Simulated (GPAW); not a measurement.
# WS2 (P6_3/mmc) in GPAW: a series of runs

The runs below take WS2 through band structure, single point, with LDA, GLLB-SC.

Program: GPAW 26.7.0. These are calculated values, not measurements. Logs are shortened: lines on timing, memory, paths and dates and some standing lists are left out, and cuts for length are marked. The log counts tension as positive stress, the text compression.

## Step 1: The crystal as given

It takes space group P6_3/mmc (No. 194, hexagonal). Conventional cell: a = 3.153 Å, b = 3.153 Å, c = 12.323 Å, α = 90.00°, β = 90.00°, γ = 120.00°. W (site symmetry -6m2) has 6 S at 2.40 Å as nearest neighbours. S (site symmetry 3m) is surrounded by 3 W at 2.40 Å.

## Step 2: Band structure, LDA, spin-orbit coupling, no magnetisation

run.py

```python
import numpy as np
from ase import Atoms
from ase.dft.bandgap import bandgap
from ase.io import write
from ase.units import GPa
from gpaw import GPAW, PW
from gpaw.spinorbit import soc_eigenstates

atoms = Atoms(['W', 'W', 'S', 'S', 'S', 'S'],
              cell=[[3.1532, 0.0, 0.0],
                    [-1.5766, 2.7307513032, 0.0],
                    [0.0, 0.0, 12.323]],
              scaled_positions=[[0.3333333333, 0.6666666667, 0.25],
                                [0.6666666667, 0.3333333333, 0.75],
                                [0.3333333333, 0.6666666667, 0.6225],
                                [0.6666666667, 0.3333333333, 0.1225],
                                [0.3333333333, 0.6666666667, 0.8775],
                                [0.6666666667, 0.3333333333, 0.3775]],
              pbc=True)

calc = GPAW(mode=PW(600),
            xc='LDA',
            kpts={'size': (9, 9, 2), 'gamma': True},
            occupations={'name': 'fermi-dirac', 'width': 0.05},
            nbands=46,
            convergence={'density': 1e-05, 'energy': 1e-05},
            maxiter=150,
            txt='gpaw.txt')
atoms.calc = calc
energy = atoms.get_potential_energy()
forces = atoms.get_forces()
stress = atoms.get_stress()
calc.write('gs.gpw')
write('result.traj', atoms)
print(f'Energy: {energy:.6f} eV')
print('Forces (eV/A):')
print(forces.round(4))
print('Stress (GPa):', (stress / GPa).round(3))
print('Fermi level:', round(calc.get_fermi_level(), 4), 'eV')
print(f'Gap: {bandgap(calc)[0]:.4f} eV, direct: {bandgap(calc, direct=True)[0]:.4f} eV')

path = atoms.cell.bandpath('GMKGALHA,LM,KH', npoints=80, eps=1e-4)
bs_calc = calc.fixed_density(kpts=path, symmetry='off', nbands=69,
                             convergence={'bands': 'CBM+6.0', 'eigenstates': 1e-6}, txt='bands.txt')
bs = bs_calc.band_structure()
bs.write('bs.json')
print(f'Gap on the path: {bandgap(bs_calc)[0]:.4f} eV')

soc = soc_eigenstates(bs_calc, theta=90, phi=45)
np.savetxt('soc_bands.dat', soc.eigenvalues(), fmt='%.4f')
mesh = soc_eigenstates('gs.gpw', theta=90, phi=45)
np.savetxt('soc_mesh.dat', mesh.eigenvalues(), fmt='%.4f')
print('Fermi level with spin-orbit coupling:', round(mesh.fermi_level, 4), 'eV')
```

Potentials or basis: the program's PAW data sets (release 1.2.1) made for this functional, pw.

On the command line:

```sh
$ OMP_NUM_THREADS=1 python run.py
```

gpaw.txt:

```text
__  _  _
 | _ |_)|_||  |
 |__||  | ||/\| - 26.7.0

Input parameters:
  mode=PW(ecut=600.0),
  convergence={'density': 1e-05, 'energy': 1e-05},
  kpts=MonkhorstPack(size=(9, 9, 2), gamma=True),
  maxiter=150,
  nbands=46,
  occupations=Occupations(name='fermi-dirac', width=0.05),
  xc=XC(name='LDA')

Diagonalizing LCAO Hamiltonian
Converting LCAO to pw mode

        S

           W
        S

           S
        W

           S

Atoms  # Å, Bohr magnetons
|   | symbol |         x |        y |         z |    initial magnetic moments |
|---|--------|-----------|----------|-----------|-----------------------------|
| 0 |      W | -0.000000 | 1.820501 |  3.080750 | ( 0.0000,  0.0000,  0.0000) |
| 1 |      W |  1.576600 | 0.910250 |  9.242250 | ( 0.0000,  0.0000,  0.0000) |
| 2 |      S | -0.000000 | 1.820501 |  7.671068 | ( 0.0000,  0.0000,  0.0000) |
| 3 |      S |  1.576600 | 0.910250 |  1.509567 | ( 0.0000,  0.0000,  0.0000) |
| 4 |      S | -0.000000 | 1.820501 | 10.813432 | ( 0.0000,  0.0000,  0.0000) |
| 5 |      S |  1.576600 | 0.910250 |  4.651933 | ( 0.0000,  0.0000,  0.0000) |

Unit cell  # Å
| periodic |         x |        y |         z |   lengths |     angles |
|----------|-----------|----------|-----------|-----------|------------|
|      yes |  3.153200 | 0.000000 |  0.000000 |  3.153200 |  90.000000 |
|      yes | -1.576600 | 2.730751 |  0.000000 |  3.153200 |  90.000000 |
|      yes |  0.000000 | 0.000000 | 12.323000 | 12.323000 | 120.000000 |

Number of symmetries: 12
Symmetry operations  # r_c * U_cc + t_c -> r_c
|    | kind |            matrix            |
|----|------|------------------------------|
|  0 |  σ   |  1, 1, 0,  0,-1, 0,  0, 0, 1 |
|  1 |  S6  |  1, 1, 0, -1, 0, 0,  0, 0,-1 |
|  2 |  E   |  1, 0, 0,  0, 1, 0,  0, 0, 1 |
|  3 |  C2  |  1, 0, 0, -1,-1, 0,  0, 0,-1 |
|  4 |  C2  |  0, 1, 0,  1, 0, 0,  0, 0,-1 |
|  5 |  C3  |  0, 1, 0, -1,-1, 0,  0, 0, 1 |
|  6 |  S6  |  0,-1, 0,  1, 1, 0,  0, 0,-1 |
|  7 |  σ   |  0,-1, 0, -1, 0, 0,  0, 0, 1 |
|  8 |  σ   | -1, 0, 0,  1, 1, 0,  0, 0, 1 |
|  9 |  i   | -1, 0, 0,  0,-1, 0,  0, 0,-1 |
| 10 |  C3  | -1,-1, 0,  1, 0, 0,  0, 0, 1 |
| 11 |  C2  | -1,-1, 0,  0, 1, 0,  0, 0,-1 |

BZ-sampling:
  Number of BZ points: 162
  Number of IBZ points: 24

  Monkhorst-Pack size: [9, 9, 2]
  Monkhorst-Pack shift: [0.0, 0.0, 0.25]

K-points  # in reciprocal-cell coordinates
|     |                                coordinates |     weight |
|-----|--------------------------------------------|------------|
|   0 | (  0.00000000,   0.00000000,   0.00000000) | 0.00617284 |
|   1 | (  0.00000000,   0.00000000,   0.50000000) | 0.00617284 |
|   2 | (  0.11111111,   0.00000000,   0.00000000) | 0.03703704 |
|   3 | (  0.11111111,   0.00000000,   0.50000000) | 0.03703704 |
|   4 | (  0.22222222,  -0.11111111,   0.00000000) | 0.03703704 |
|   5 | (  0.22222222,  -0.11111111,   0.50000000) | 0.03703704 |
|   6 | (  0.22222222,   0.00000000,   0.00000000) | 0.03703704 |
|   7 | (  0.22222222,   0.00000000,   0.50000000) | 0.03703704 |
|   8 | (  0.33333333,  -0.11111111,   0.00000000) | 0.07407407 |
|   9 | (  0.33333333,  -0.11111111,   0.50000000) | 0.07407407 |
| ... |                                            |            |
|  23 | (  0.44444444,   0.44444444,   0.50000000) | 0.03703704 |

Plane wave coefficients: 3564
Cutoff: 600.0 eV

Spin-components: 1 (collinear spins)
Bands:           46
Projectors:      32
Spin-degeneracy: 2
Datatype:        complex128

Parallelization:
  kpt:    1
  domain: 1
  band:   1

Density:
  Valence electrons: 52.0
  Components: 1
  Grid points: [18 18 70]
  Charge: 0.0  # |e|

Potential:
  Grid points: [18 18 70]

species:
  W:
    name:    Tungsten
    Z:       74.0
    valence: 14
    core:    60
    charge:  0.0  # [|e|]
    compensation charges:
      type: gauss
      rc: 0.40  # [Å]
      lmax: 2
    cutoffs:
      filter: 2.36  # [Å]
      core: 3.02  # [Å]
    projectors
    | kind |    occ | energy [eV] | rcut [Å] |
    |------|--------|-------------|----------|
    |   5s |  2.000 |     -79.053 |    1.344 |
    |   6s |  2.000 |      -5.886 |    1.344 |
    |   5p |  6.000 |     -43.417 |    1.355 |
    |   6p |  0.000 |      -1.469 |    1.355 |
    |   5d |  4.000 |      -4.693 |    1.228 |
    |    d |        |      22.518 |    1.228 |

    Using partial waves for W as LCAO basis

  S:
    name:    Sulfur
    Z:       16.0
    valence: 6
    core:    10
    charge:  0.0  # [|e|]
    compensation charges:
      type: gauss
      rc: 0.24  # [Å]
      lmax: 2
    cutoffs:
      filter: 1.77  # [Å]
      core: 1.66  # [Å]
    projectors
    | kind |    occ | energy [eV] | rcut [Å] |
    |------|--------|-------------|----------|
    |   3s |  2.000 |     -17.278 |    0.974 |
    |   3p |  4.000 |      -7.106 |    0.979 |
    |    s |        |       9.933 |    0.974 |
    |    p |        |      20.105 |    0.979 |
    |    d |        |       0.000 |    0.900 |

    Using partial waves for S as LCAO basis

Reference energy: -920330.548201  # eV

eigensolver:
  PPCG
  Converge bands: occupied
  niter=2

density mixing:
  MSR1-Mixer
  Pratt-step length: 0.05
  Maximum mixing coefficient: 0.75
  Old densities: 10
  SVD Regularization: 0.005
  Good broyden scale: 1.0
  Trust region scale: 1.0
  Backstep threshold: 4.0
  History deletion threshold: 6.0
  Fourier metric: weight=20.0, sigma=0.015

occupation numbers:
  Fermi-Dirac:
    width: 0.0500  # eV

poisson solver:
  ecut: 4800.0  # eV

xc functional:
  name: None

convergence criteria:
- Maximum integral of absolute [dens]ity change: 1e-05 electrons / valence electron
- Maximum [total energy] change in last 3 cyles: 1e-05 eV / valence electron
- Maximum integral of absolute [eigenst]ate change: 4e-08 eV^2 / valence electron
maximum number of iterations: 150

SCF iterations
|iter     | |      energy | eigst |  dens |
|---------|-|-------------|-------|-------|
|iter:   1| |  -50.339935 | +0.46 |       |
|iter:   2| |  -50.566340 | -1.44 | -1.21 |
|iter:   3| |  -51.843671 | -0.93 | -1.23 |
|iter:   4| |  -49.956424 | -1.37 | -1.15 |
|iter:   5| |  -49.906022 | -2.56 | -1.68 |
|iter:   6| |  -49.941063 | -3.18 | -1.90 |
|iter:   7| |  -49.906509 | -3.65 | -2.14 |
|iter:   8| |  -49.905912 | -4.27 | -2.71 |
|iter:   9| |  -49.905896 | -5.88 | -3.35 |
|iter:  10| |  -49.905896c| -7.22 | -4.15 |
|iter:  11| |  -49.905896c| -7.68c| -4.68 |
|iter:  12| |  -49.905896c| -8.09c| -5.27c|

Converged in 12 steps
Energy contributions relative to reference atoms: (reference = -920330.548201)

Energy contributions:
  Kinetic:          29.481316
  Coulomb:         -33.147841
  Zero:              0.193974
  External:          0.000000
  Xc:              -46.433344
  Entropy:          -0.000002
  Spinorbit:         0.000000
  ----------------------------
  Free energy:     -49.905897
  Extrapolated:    -49.905896

dipole moment: (0.000004, 0.000006, 0.000029)  # |e|*Ang

Fermi level: 9.036
Eigenvalues  # (at kpt = [0.000, 0.000, 0.000])
| band index |      eig [eV] | occ [0-2] |
|------------|---------------|-----------|
|          0 |       -65.778 |     2.000 |
|        ... |               |           |
|         18 |         5.129 |     2.000 |
|         19 |         6.357 |     2.000 |
|         20 |         6.357 |     2.000 |
|         21 |         6.411 |     2.000 |
|         22 |         6.411 |     2.000 |
|         23 |         7.130 |     2.000 |
[... 8 lines left out ...]
|         32 |        11.148 |     0.000 |
|         33 |        11.148 |     0.000 |
|        ... |               |           |
|         45 |        21.086 |     0.000 |

Gap: 1.008 eV
Transition (v -> c):
  (s=0, k=0, n=25, [0.00, 0.00, 0.00]) -> (s=0, k=8, n=26, [0.33, -0.11, 0.00])
Direct/indirect transitions are different
Direct gap: 1.817 eV
Transition at: (s=0, k=12, n=25, [0.33, 0.33, 0.00])

Forces  # eV/Ang
|        x |       y |        z |
|----------|---------|----------|
| -0.00000 | 0.00000 | -0.00002 |  # W    0
|  0.00000 | 0.00000 |  0.00002 |  # W    1
| -0.00000 | 0.00000 |  0.40950 |  # S    2
| -0.00000 | 0.00000 |  0.40946 |  # S    3
|  0.00000 | 0.00000 | -0.40946 |  # S    4
|  0.00000 | 0.00000 | -0.40950 |  # S    5

Stress tensor  # eV/Ang^3
|         x |         y |         z |
|-----------|-----------|-----------|
|  0.027098 | -0.000000 |  0.000000 |
| -0.000000 |  0.027098 | -0.000000 |
|  0.000000 |  0.000000 |  0.028294 |

# Writing to gs.gpw (mode='')
```

Wall time 2.5 min (1 thread of Intel Xeon 6975P-C (Granite Rapids), shared host); peak memory 0.81 GiB.

What came out:

```yaml
Free_energy: -49.9059 eV
Pressure: -4.4 GPa
Largest_force: 0.410 eV/Å
Band_gap_on_the_k_mesh: 0.96 eV, indirect (least direct gap 1.60 eV)
Band_gap_along_the_path: 0.86 eV, indirect (least direct gap 1.59 eV)
```

Forces in eV/Å, atoms in the order of the input:
```
W    0.000  0.000  0.000
W    0.000  0.000  0.000
S    0.000  0.000  0.410
S    0.000  0.000  0.409
S    0.000  0.000 -0.409
S    0.000  0.000 -0.410
```

Stress tensor (GPa, compression positive):
```
-4.34  0.00  0.00
 0.00 -4.34  0.00
 0.00  0.00 -4.53
```

Levels at the corners of the path, in eV from the valence-band top:
```csv
point,band 50,band 51,band 52,band 53,band 54,band 55
Γ,-1.25,0.00,0.00,2.18,2.18,2.19
M,-1.49,-1.44,-1.44,2.12,2.12,2.16
K,-0.93,-0.44,-0.44,1.16,1.16,1.22
Γ,-1.25,0.00,0.00,2.18,2.18,2.19
A,-0.31,-0.31,-0.31,2.19,2.19,2.19
L,-1.47,-1.47,-1.47,2.15,2.15,2.15
H,-0.91,-0.48,-0.48,1.17,1.17,1.22
A,-0.31,-0.31,-0.31,2.19,2.19,2.19
L,-1.47,-1.47,-1.47,2.15,2.15,2.15
M,-1.49,-1.44,-1.44,2.12,2.12,2.16
K,-0.93,-0.44,-0.44,1.16,1.16,1.22
H,-0.91,-0.48,-0.48,1.17,1.17,1.22
```

Caveat: spin-orbit coupling was added after a scalar SCF, so levels and gaps hold it while energy, forces, pressure and moments don't; this program's spin-orbit splittings come out too wide for heavy elements; the mesh misses the band edges, which the band path finds closer together.

## Step 3: Single point, GLLB-SC

run.py

```python
from ase import Atoms
from ase.dft.bandgap import bandgap
from ase.io import write
from gpaw import GPAW, PW

atoms = Atoms(['W', 'W', 'S', 'S', 'S', 'S'],
              cell=[[3.1532, 0.0, 0.0],
                    [-1.5766, 2.7307513032, 0.0],
                    [0.0, 0.0, 12.323]],
              scaled_positions=[[0.3333333333, 0.6666666667, 0.25],
                                [0.6666666667, 0.3333333333, 0.75],
                                [0.3333333333, 0.6666666667, 0.6225],
                                [0.6666666667, 0.3333333333, 0.1225],
                                [0.3333333333, 0.6666666667, 0.8775],
                                [0.6666666667, 0.3333333333, 0.3775]],
              pbc=True)

calc = GPAW(mode=PW(600),
            xc='GLLBSC',
            kpts={'size': (9, 9, 2), 'gamma': True},
            occupations={'name': 'fermi-dirac', 'width': 0.05},
            nbands=46,
            convergence={'density': 1e-05, 'energy': 1e-05},
            maxiter=150,
            txt='gpaw.txt')
atoms.calc = calc
energy = atoms.get_potential_energy()
calc.write('gs.gpw')
write('result.traj', atoms)
print('Fermi level:', round(calc.get_fermi_level(), 4), 'eV')
print(f'Gap: {bandgap(calc)[0]:.4f} eV, direct: {bandgap(calc, direct=True)[0]:.4f} eV')
```

Potentials or basis: the program's PAW data sets (release 1.2.1) made for this functional, pw.

On the command line:

```sh
$ OMP_NUM_THREADS=1 python run.py
```

Run time: 63 s. Hardware: 1 thread of Intel Xeon 6975P-C (Granite Rapids), shared host; peak memory 0.28 GiB.

It converged, with:

```
Band gap on the k mesh, Kohn-Sham part alone : 1.21 eV, indirect (least direct gap 1.83 eV)
```

Levels at points of the mesh, in eV from the valence-band top:
| k point | band 24 | band 25 | band 26 | band 27 | band 28 | band 29 |
| --- | --- | --- | --- | --- | --- | --- |
| (0.00, 0.00, 0.00) | -1.54 | -1.17 | 0.00 | 2.44 | 2.44 | 2.44 |
| (0.00, 0.00, 0.50) | -2.15 | -0.31 | -0.31 | 2.43 | 2.43 | 2.43 |

Caveat: a model potential gives levels but no total energy; spin-orbit coupling is left out, which moves the levels of the heavy elements; an odd mesh through Γ misses points on the zone boundary, where band edges often lie.
